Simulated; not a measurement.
Calculated with an electronic-structure code: YCl, vacancy hop by nudged elastic band

input.yaml:

```yaml
crystal:
  lattice:
    - [7.50031189, 0.0, 0.0]
    - [-5.62523392, 9.74319095, -1.95e-06]
    - [0.0, -2.16515171, 9.16975443]
  atoms:
    - { symbol: Cl, position: [0.18954536, 0.25724747, 0.16687574] }
    - { symbol: Cl, position: [0.30368453, 0.06820181, 0.83322514] }
    - { symbol: "Y", position: [0.10878557, 0.14351299, 0.65061182] }
    - { symbol: "Y", position: [0.39245778, 0.18998887, 0.34876542] }
    - { symbol: Cl, position: [0.19792266, 0.59351462, 0.16399612] }
    - { symbol: Cl, position: [0.30061777, 0.40742749, 0.83391575] }
    - { symbol: "Y", position: [0.10638708, 0.47507395, 0.64947526] }
    - { symbol: "Y", position: [0.38865748, 0.52065431, 0.34833175] }
    - { symbol: Cl, position: [0.19251579, 0.9245108, 0.16501709] }
    - { symbol: Cl, position: [0.30221691, 0.74355252, 0.83471824] }
    - { symbol: "Y", position: [0.10989699, 0.81239722, 0.6547983] }
    - { symbol: "Y", position: [0.39289188, 0.85866407, 0.35282856] }
    - { symbol: Cl, position: [0.69099312, 0.25680049, 0.16031723] }
    - { symbol: Cl, position: [0.81296284, 0.07600298, 0.83777688] }
    - { symbol: "Y", position: [0.60973724, 0.14306807, 0.64993841] }
    - { symbol: "Y", position: [0.88693596, 0.18785424, 0.34582838] }
    - { symbol: Cl, position: [0.69522996, 0.59183518, 0.16510039] }
    - { symbol: "Y", position: [0.61010015, 0.47930385, 0.64926998] }
    - { symbol: "Y", position: [0.89386142, 0.52109838, 0.34840895] }
    - { symbol: Cl, position: [0.6912837, 0.92499222, 0.16510823] }
    - { symbol: Cl, position: [0.80539244, 0.74223692, 0.83354835] }
    - { symbol: "Y", position: [0.60922512, 0.81314623, 0.65374621] }
    - { symbol: "Y", position: [0.88690247, 0.85641715, 0.34650017] }
kpoints:
  mp_grid: { grid: [2, 2, 2] }
magnetization:
  spin_polarized: false
scf:
  occupations: { method: cold, width: 0.15 }
hamiltonian:
  pseudopotentials: { kind: paw }
  xc: pbe
basis:
  ecutwfc: 420
neb:
  images: 3
  relax_end_points: true
  climbing: true
  f_tol: 0.05
  max_iterations: 40
  order_check: false
  final_atoms:
    - { symbol: Cl, position: [0.18954536, 0.25724747, 0.16687574] }
    - { symbol: Cl, position: [0.30368453, 0.06820181, 0.83322514] }
    - { symbol: "Y", position: [0.10878557, 0.14351299, 0.65061182] }
    - { symbol: "Y", position: [0.39245778, 0.18998887, 0.34876542] }
    - { symbol: Cl, position: [0.19792266, 0.59351462, 0.16399612] }
    - { symbol: Cl, position: [-0.190655, 0.40792402, 0.8376801] }
    - { symbol: "Y", position: [0.10638708, 0.47507395, 0.64947526] }
    - { symbol: "Y", position: [0.38865748, 0.52065431, 0.34833175] }
    - { symbol: Cl, position: [0.19251579, 0.9245108, 0.16501709] }
    - { symbol: Cl, position: [0.30221691, 0.74355252, 0.83471824] }
    - { symbol: "Y", position: [0.10989699, 0.81239722, 0.6547983] }
    - { symbol: "Y", position: [0.39289188, 0.85866407, 0.35282856] }
    - { symbol: Cl, position: [0.69099312, 0.25680049, 0.16031723] }
    - { symbol: Cl, position: [0.81296284, 0.07600298, 0.83777688] }
    - { symbol: "Y", position: [0.60973724, 0.14306807, 0.64993841] }
    - { symbol: "Y", position: [0.88693596, 0.18785424, 0.34582838] }
    - { symbol: Cl, position: [0.69522996, 0.59183518, 0.16510039] }
    - { symbol: "Y", position: [0.61010015, 0.47930385, 0.64926998] }
    - { symbol: "Y", position: [0.89386142, 0.52109838, 0.34840895] }
    - { symbol: Cl, position: [0.6912837, 0.92499222, 0.16510823] }
    - { symbol: Cl, position: [0.80539244, 0.74223692, 0.83354835] }
    - { symbol: "Y", position: [0.60922512, 0.81314623, 0.65374621] }
    - { symbol: "Y", position: [0.88690247, 0.85641715, 0.34650017] }
```

Run with:

```bash
dft run input.yaml --threads 4 --pin off --max-ram 8192MiB --backend cpu --events-out ev --progress --plain --runs-dir out
```

Origin of the cell: a database entry, scaled a little.

The cell is 2×3×1 cells of YCl with one Cl taken out; atom 6 (Cl) hops into the empty site, 3.69 Å away before the end points are relaxed. All atoms were shaken by about 0.02 Å first.

Output (shortened):

```
SCF iter   1: F=—  HF=-58090.115307 eV  Δρ=3.06e-3  dr2=2.20e-1
SCF iter   2: F=—  HF=-58090.121576 eV  S|Δr|=    0.00e0  Δρ=1.58e-3  dr2=4.20e-2
SCF iter   3: F=—  HF=-58090.121892 eV  S|Δr|=    0.00e0  Δρ=9.87e-4  dr2=3.00e-2
[… 10 lines left out …]
SCF iter  14: F=—  HF=-58090.120329 eV  S|Δr|=    0.00e0  Δρ=3.62e-6  dr2=2.82e-7
SCF iter  15: F=—  HF=-58090.120329 eV  S|Δr|=    0.00e0  Δρ=2.26e-6  dr2=1.30e-7
SCF iter  16: F=-58090.120329 eV  HF=-58090.120329 eV  S|Δr|=    0.00e0  Δρ=1.30e-6  dr2=3.42e-8
NEB iter   1: max|band force component| = 8.342e0 eV/Å  barrier→ = 2.6477 eV  barrier← = 2.6477 eV  Δτ_max = 0.2000 Å  (78 SCF iters)
NEB iter   2: max|band force component| = 1.235e0 eV/Å  barrier→ = 1.0254 eV  barrier← = 1.0254 eV  Δτ_max = 0.1996 Å  (47 SCF iters)
NEB iter   3: max|band force component| = 6.805e-1 eV/Å  barrier→ = 0.7038 eV  barrier← = 0.7038 eV  Δτ_max = 0.1591 Å  (49 SCF iters)
NEB iter   4: max|band force component| = 4.109e-1 eV/Å  barrier→ = 0.5421 eV  barrier← = 0.5421 eV  CI = image 2  Δτ_max = 0.2000 Å  (45 SCF iters)
NEB iter   5: max|band force component| = 3.166e-1 eV/Å  barrier→ = 0.4508 eV  barrier← = 0.4508 eV  CI = image 2  Δτ_max = 0.0997 Å  (43 SCF iters)
NEB iter   6: max|band force component| = 2.616e-1 eV/Å  barrier→ = 0.4341 eV  barrier← = 0.4341 eV  CI = image 2  Δτ_max = 0.1982 Å  (35 SCF iters)
NEB iter   7: max|band force component| = 2.036e-1 eV/Å  barrier→ = 0.4252 eV  barrier← = 0.4252 eV  CI = image 2  Δτ_max = 0.1444 Å  (36 SCF iters)
NEB iter   8: max|band force component| = 1.245e-1 eV/Å  barrier→ = 0.4205 eV  barrier← = 0.4205 eV  CI = image 2  Δτ_max = 0.0564 Å  (36 SCF iters)
NEB iter   9: max|band force component| = 8.673e-2 eV/Å  barrier→ = 0.4224 eV  barrier← = 0.4224 eV  CI = image 2  Δτ_max = 0.0682 Å  (35 SCF iters)
NEB iter  10: max|band force component| = 8.207e-2 eV/Å  barrier→ = 0.4228 eV  barrier← = 0.4228 eV  CI = image 2  Δτ_max = 0.0261 Å  (36 SCF iters)
NEB iter  11: max|band force component| = 7.680e-2 eV/Å  barrier→ = 0.4189 eV  barrier← = 0.4189 eV  CI = image 2  Δτ_max = 0.0112 Å  (33 SCF iters)
NEB iter  12: max|band force component| = 4.337e-2 eV/Å  barrier→ = 0.4166 eV  barrier← = 0.4166 eV  CI = image 2  Δτ_max = 0.0249 Å  (28 SCF iters)
NEB iter  13: max|band force component| = 1.412e-1 eV/Å  barrier→ = 0.4147 eV  barrier← = 0.4147 eV  CI = image 2  Δτ_max = 0.0210 Å  (11 SCF iters)
NEB iter  14: max|band force component| = 2.385e-2 eV/Å  barrier→ = 0.4137 eV  barrier← = 0.4137 eV  CI = image 2  Δτ_max = 0.0126 Å  (31 SCF iters)
NEB iter  15: max|band force component| = 2.442e-2 eV/Å  barrier→ = 0.4127 eV  barrier← = 0.4127 eV  CI = image 2  Δτ_max = 0.0129 Å  (11 SCF iters)
NEB iter  16: max|band force component| = 3.210e-2 eV/Å  barrier→ = 0.4122 eV  barrier← = 0.4122 eV  CI = image 2  Δτ_max = 0.0000 Å  (11 SCF iters)
--- NEB band (5 images, 16 band iterations, 565 SCF iterations, 167 more in tests of the images' electronic states and relaxations of end points) ---
  forward barrier  = 0.412225 eV
  backward barrier = 0.412217 eV
  lagrangian_above_aufbau_ev (what the smearing adds, to first order; not taken off the barriers): saddle image +0.007008 eV, end points -0.006227 and -0.006286 eV
  climbing image's point = of an order that was not read
  energies are F+E_penalty+E_count in eV, relative to image 0
  image     s (Å)  Δ vs image 0  max|band force component| (eV/Å)
      0    0.0000      0.000000                                 —
      1    1.2803      0.396786                          1.204e-2
  *   2    2.5612      0.412225                          1.346e-2
      3    3.3880      0.198275                          3.210e-2
      4    4.2113      0.000009                                 —
```

The converged band:

```
image  path over all atoms (Å)  ΔF (eV)   Cl x     y  z (Å)
    0                     0.00    0.000  -0.05  2.16   7.71
    1                     1.28    0.397  -1.18  1.78   7.67
    2                     2.56    0.412  -2.45  1.75   7.66
    3                     3.39    0.198  -3.19  2.02   7.70
    4                     4.21    0.000  -3.80  2.16   7.71
```

Highest image (2), forces in eV/Å:

```xyz
23
Lattice="7.500 0.000 0.000 -5.625 9.743 0.000 0.000 -2.165 9.170" Properties=species:S:1:pos:R:3:forces:R:3 pbc="T T T" image=2
Cl    0.099    2.200    1.454   -0.002    0.000   -0.002
Cl    1.832   -1.125    7.741   -0.001    0.000    0.001
Y    -0.009   -0.021    6.077   -0.001    0.011   -0.001
Y     1.878    1.117    3.366   -0.004   -0.002   -0.003
Cl   -1.824    5.490    1.458   -0.002    0.001   -0.001
Cl   -2.449    1.751    7.665   -0.003    0.007   -0.001
Y    -1.836    3.440    5.797    0.005    0.005    0.004
Y     0.053    4.379    3.173    0.003   -0.002   -0.002
Cl   -3.687    8.751    1.534    0.002    0.002    0.000
Cl   -1.867    5.382    7.654   -0.001   -0.001   -0.001
Y    -3.734    6.508    5.904    0.014   -0.001   -0.003
Y    -1.867    7.589    3.278    0.001    0.002    0.010
Cl    3.676    2.167    1.443    0.000    0.000   -0.004
Cl    5.701   -1.286    7.790    0.001   -0.001    0.003
Y     3.695   -0.066    6.142    0.004    0.006    0.010
Y     5.644    1.137    2.982    0.003   -0.009   -0.003
Cl    1.898    5.469    1.395   -0.001    0.000   -0.001
Y     1.916    3.334    5.967    0.001   -0.006    0.004
Y     3.762    4.386    3.127   -0.001   -0.004   -0.005
Cl    0.005    8.625    1.471   -0.004    0.002    0.001
Cl    1.946    5.357    7.713   -0.001   -0.011    0.001
Y     0.043    6.502    5.986   -0.013   -0.003   -0.003
Y     1.938    7.652    3.217    0.000    0.005   -0.004
```

Barrier of this path: 0.41 eV forwards, 0.41 eV backwards, after 16 band iterations.

Caveats: no moments, though an odd count or open d shells may carry them; the k mesh is coarse if the cell is a metal; a small cell with a neutral vacancy and no spin, whose shape can make like sites unlike; the cell is held at a rescaled volume, and strain moves barriers; the hop was drawn among near neighbours and need not be the easiest path; few images and a loose tolerance, and neither the top nor the ends were tested for their order.

It ran for 17 min on 4 threads of Arm Neoverse V1 (shared host), peak memory 3.5 GiB, from the program's own first density.
